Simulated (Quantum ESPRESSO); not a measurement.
A calculation with Quantum ESPRESSO 7.5 of ZrS (ASE script, structure from a POSCAR):

File run.py:

```python
import numpy as np
from ase.calculators.espresso import Espresso, EspressoProfile
from ase.io import read

atoms = read('POSCAR')

input_data = {
    'control': {'calculation': 'scf', 'prefix': 'pwscf', 'outdir': './tmp', 'tprnfor': True, 'tstress': True, 'disk_io': 'nowf'},
    'system': {'ecutwfc': 55.0, 'ecutrho': 440.0, 'nbnd': 15, 'occupations': 'smearing', 'smearing': 'fd', 'degauss': 0.00367493},
    'electrons': {'conv_thr': 4e-10, 'electron_maxstep': 120, 'mixing_beta': 0.5},
}
pseudopotentials = {'S': 's_pbe_v1.4.uspp.F.UPF', 'Zr': 'Zr_pbe_v1.uspp.F.UPF'}
profile = EspressoProfile(command='pw.x', pseudo_dir='pseudo')
dft = Espresso(profile=profile, input_data=input_data, pseudopotentials=pseudopotentials, kpts=(9, 9, 9), koffset=(0, 0, 0))
atoms.calc = dft

print(f'energy {atoms.get_potential_energy():.8f} eV')
print('forces (eV/A)')
print(np.round(atoms.get_forces(), 6))
print('stress (eV/A^3, Voigt)')
print(np.round(atoms.get_stress(), 8))
print(f'Fermi level {dft.get_fermi_level():.4f} eV')
```

File POSCAR:

```
ZrS
1.0
    0.0000000000      2.6250000000      2.6250000000
    2.6250000000      0.0000000000      2.6250000000
    2.6250000000      2.6250000000      0.0000000000
Zr S
1 1
Direct
    0.0000000000      0.0000000000      0.0000000000
    0.5000000000      0.5000000000      0.5000000000
```

Potentials or basis: SSSP 1.3 efficiency PBE.

Command:

```bash
$ OMP_NUM_THREADS=1 python run.py
```

Write the same calculation in another form: native input, structure typed inline.

As run:

Contents of pw.in:

```
&CONTROL
  calculation = 'scf'
  prefix = 'pwscf'
  outdir = './tmp'
  pseudo_dir = './pseudo'
  tprnfor = .true.
  tstress = .true.
  disk_io = 'nowf'
/
&SYSTEM
  ibrav = 0
  nat = 2
  ntyp = 2
  ecutwfc = 55
  ecutrho = 440
  nbnd = 15
  occupations = 'smearing'
  smearing = 'fd'
  degauss = 0.00367493
/
&ELECTRONS
  conv_thr = 4d-10
  electron_maxstep = 120
  mixing_beta = 0.5
/
ATOMIC_SPECIES
Zr    91.2240 Zr_pbe_v1.uspp.F.UPF
S     32.0600 s_pbe_v1.4.uspp.F.UPF
CELL_PARAMETERS angstrom
   0.0000000000    2.6250000000    2.6250000000
   2.6250000000    0.0000000000    2.6250000000
   2.6250000000    2.6250000000    0.0000000000
ATOMIC_POSITIONS crystal
Zr     0.0000000000    0.0000000000    0.0000000000
S      0.5000000000    0.5000000000    0.5000000000
K_POINTS automatic
9 9 9 0 0 0
```

Potentials or basis: SSSP 1.3 efficiency PBE.

The run is started by

```sh
$ OMP_NUM_THREADS=1 pw.x -in pw.in > pw.out
```

Both were run:

|  | ASE script, structure from a POSCAR | native input, structure typed inline |
| --- | --- | --- |
| Pressure | -1.8 GPa | -1.8 GPa |
| Band gap on the k mesh | none (metal or under the smearing width) | none (metal or under the smearing width) |

Keys that steer only the numerical path or the files written may differ.

Run times: of two timed runs behind this (PBE single point; inputs of 2 atoms), the shorter needed 23 s of wall time and the longer 33 s, on one thread of Arm Neoverse V1 or Intel Xeon Platinum 8259CL (Skylake/Cascade Lake). The hosts were shared with other jobs.
